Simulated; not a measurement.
**ThB2Ru3: Hubbard U by linear response, PBE +U (Th: linear-response) (computed with an electronic-structure code, plane waves, PAW)**

```yaml
crystal:
  lattice:
    - [5.53556, 0.00000, 0.00000]
    - [-2.76778, 4.79394, 0.00000]
    - [0.00000, 0.00000, 3.06162]
  atoms:
    - { symbol: Th, position: [0.00000, 0.00000, 0.00000] }
    - { symbol: B, position: [0.33333, 0.66667, 0.00000] }
    - { symbol: B, position: [0.66667, 0.33333, 0.00000] }
    - { symbol: Ru, position: [0.50000, 0.00000, 0.50000] }
    - { symbol: Ru, position: [0.50000, 0.50000, 0.50000] }
    - { symbol: Ru, position: [0.00000, 0.50000, 0.50000] }
```

Run with:

```bash
dft run input.yaml --threads 8 --pin off --max-ram 12288MiB --backend cpu --events-out ev --progress --plain --runs-dir out
```

The input:

```yaml
crystal:
  lattice:
    - [5.5355618425, 0.0, 0.0]
    - [-2.7677809212, 4.7939371798, 0.0]
    - [0.0, 0.0, 3.0616190397]
  atoms:
    - { symbol: Th, position: [0.0, 0.0, 0.0] }
    - { symbol: B, position: [0.3333333333, 0.6666666667, 0.0] }
    - { symbol: B, position: [0.6666666667, 0.3333333333, 0.0] }
    - { symbol: Ru, position: [0.5, 0.0, 0.5] }
    - { symbol: Ru, position: [0.5, 0.5, 0.5] }
    - { symbol: Ru, position: [0.0, 0.5, 0.5] }
basis:
  ecutwfc: 420
  ecutrho_ratio: 4
kpoints:
  mp_grid: { grid: [6, 6, 8] }
hamiltonian:
  xc: pbe
  hubbard:
    sites: [{ species: Th, l: f, u_eff: linear-response }]
    lr: { qmesh: [2, 2, 2] }
scf:
  occupations: { method: gaussian, width: 0.05 }
output:
  forces: true
  stress: true
  eigenvalues: true
  populations: true
  hubbard: { sites: [{ species: Th, l: f }] }
  dos: { projected: true, de: 0.02 }
  write_density: true
  write_potential: true
  elf: true
  volumetric_format: npy
```

Output (shortened):

```
Th: projections on atomic orbitals take those of the free atom [Xe 4f14 5d10] 5f0 6s2 6p6 6d2 7s2, of charge +0.00 (hamiltonian.pseudopotentials.projection_atoms); the dataset's partial waves leave at most 9.8e-5 of an orbital's norm unspanned inside its sphere
B: projections on atomic orbitals take those of the free atom [He] 2s2 2p1, of charge +0.00 (hamiltonian.pseudopotentials.projection_atoms); the dataset's partial waves leave at most 3.0e-9 of an orbital's norm unspanned inside its sphere
Ru: projections on atomic orbitals take those of the free atom [Ar 3d10] 4s2 4p6 4d7 5s1, of charge +0.00 (hamiltonian.pseudopotentials.projection_atoms); the dataset's partial waves leave at most 8.1e-6 of an orbital's norm unspanned inside its sphere
Engine: dft, aarch64-unknown-linux-gnu
[…]
LR-U cycle 1: input U_eff = [0.000] eV
LR-U reference ψ shed before the perturbed-orbit SCFs — 0.03 GiB of wavefunction and exchange-operator storage released
LR-U cycle 1: largest |computed − input| of the U and V asked for = 1.8940 eV
LR-U result after 1 cycle(s), on the 2×2×2 q mesh at shift [0, 0, 0]:
[…]
SCF converged after 10 iterations
Free energy (F): -31184.001946 eV
Harris-Foulkes:  -31184.001946 eV  (|F-HF|=7.59e-9)
Internal energy: -31183.994523 eV  (E = F + TS)
E sigma→0 (E₀):  -31183.998234 eV
Entropy (-TS):   -0.007423 eV (-1.237 meV/atom)
Fermi energy:    19.474360 eV
--- Forces (eV/Å), atoms counted from 1 ---
  atom   1  Th    -0.00000000     0.00000000    -0.00000000
  atom   2  B     -0.00000000     0.00000000    -0.00000000
  atom   3  B      0.00000000    -0.00000000     0.00000000
  atom   4  Ru    -0.00000000     0.00000000     0.00000000
  atom   5  Ru    -0.00000000     0.00000000     0.00000000
  atom   6  Ru     0.00000000     0.00000000     0.00000000
--- Stress (GPa, compression-positive) ---
        3.592773       0.000000      -0.000000
        0.000000       3.592773      -0.000000
       -0.000000      -0.000000       2.925912
  P = ⅓ Tr σ = 3.3705 GPa (33.705 kbar)
--- Löwdin populations: 6 sites ---
  site symbol       q [e]
     0     Th     11.7915
     1      B      3.5451
     2      B      3.5451
     3     Ru     15.6500
     4     Ru     15.6500
     5     Ru     15.6500
  spilling = 0.002551 (of n_electrons = 66.000000)
--- Occupation matrices: 1 shell (run DFT+U table (all-electron-ortho-atomic); ε = 9.05e-4) ---
  Th0 f_5F: site group D6h (6/mmm)
  Th0 f_5F -      Tr n = 0.2869  λ = 0.027 0.037 0.038 0.038 0.049 0.049 0.050  [y(3x2-y2) 1.00 B2u(1.00) | 3× z3 0.33 E1u(0.67) | 3× z(x2-y2) 0.33 E2u(0.67)]
  Tr n, λ and their labels are of the run-group-symmetrised matrices; stabiliser: 48 of 48 elements of G0×{1,Θ} (closed), max defect 3.5e-16 at τ = 1.9e-4
```

In short: Hubbard U for Th (atom 1) = 1.89 eV from χ0 = -0.302 and χ = -0.192 eV⁻¹; gap on the mesh zero (metallic on this mesh); pressure 3.4 GPa.

Time: 21 s on 8 threads of Arm Neoverse V2 (shared host), peak memory 0.9 GiB.

Caveats: U wasn't tested against a finer q mesh; filled bands differ between k-points; spin–orbit coupling is left out; stress loosely converged.
